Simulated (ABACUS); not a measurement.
Crystal: BN.

```
N B
1.0
     1.25112    0.72234    3.37293
    -1.25112    0.72234    3.37293
     0.00000   -1.44467    3.37293
N B
1 1
Direct
  0.66724 0.66724 0.66724
  0.00033 0.00033 0.00033
```

The cell is a database's computed one.

Program: ABACUS 3.10.1. Alike in all runs: task single point; no spin polarisation; cell as given; smearing fermi-dirac 0.05 eV.

Problem. Order these runs on this cell by their pressure, lowest first.
A. level TASK; potentials or basis SG15 ONCV 1.2 PBE, plane waves; k mesh 8 × 8 × 8; cutoff (eV) 1320; radial cutoff of the potentials (pseudo_rcut) 10 bohr; SCF threshold on the density 1e-08; eigensolver dav
B. level r2SCAN; potentials or basis SG15 ONCV 1.2 PBE, DZP LCAO (the cutoffs set its grid); k mesh 9 × 9 × 9; cutoff (eV) 1361; radial cutoff of the potentials (pseudo_rcut) 10 bohr; SCF threshold on the density 1e-07; eigensolver genelpa
C. level PW91; potentials or basis GBRV ultrasoft 1.5 PBE, plane waves; k mesh 10 × 10 × 10; cutoff (eV) 544; radial cutoff of the potentials (pseudo_rcut) 10 bohr; SCF threshold on the density 1e-08; eigensolver dav
D. level rSCAN; potentials or basis SG15 ONCV 1.2 PBE, plane waves; k mesh 8 × 8 × 8; cutoff (eV) 1320; radial cutoff of the potentials (pseudo_rcut) 10 bohr; SCF threshold on the density 1e-08; eigensolver dav
E. level LDA; potentials or basis PseudoDojo NC SR 0.4.1 LDA stringent, plane waves; k mesh 10 × 10 × 10; cutoff (eV) 1143; radial cutoff of the potentials (pseudo_rcut) 7 bohr; SCF threshold on the density 1e-08; eigensolver dav

Solution. E (-3.9 GPa), D (-2.2 GPa), B (0.7 GPa), C (3.0 GPa), A (123.5 GPa).

Caveats: the potentials were made for another functional, which shifts forces and pressure (some runs); the pressure on the cell as given is tens of GPa (some runs); the atomic orbitals were generated for these runs and aren't a published set (some runs); the basis of atomic orbitals isn't converged, which shifts pressures, moduli and gaps (some runs).

Runs at the PBE level aren't shown here.

Wall-clock times with 2 atoms in the input: PW91 band structure, 6.6 s; LDA band structure, 13 s; r2SCAN band structure, 17 s; rSCAN band structure, 42 s; TASK band structure, 1.7 min. They ran on 4 MPI ranks of various Intel Xeon processors. Launch command of the longest: `OMP_NUM_THREADS=1 mpirun -np 4 abacus > log`. The times give a sense of scale, and aren't a controlled comparison. The hosts were shared, so the times are rough.
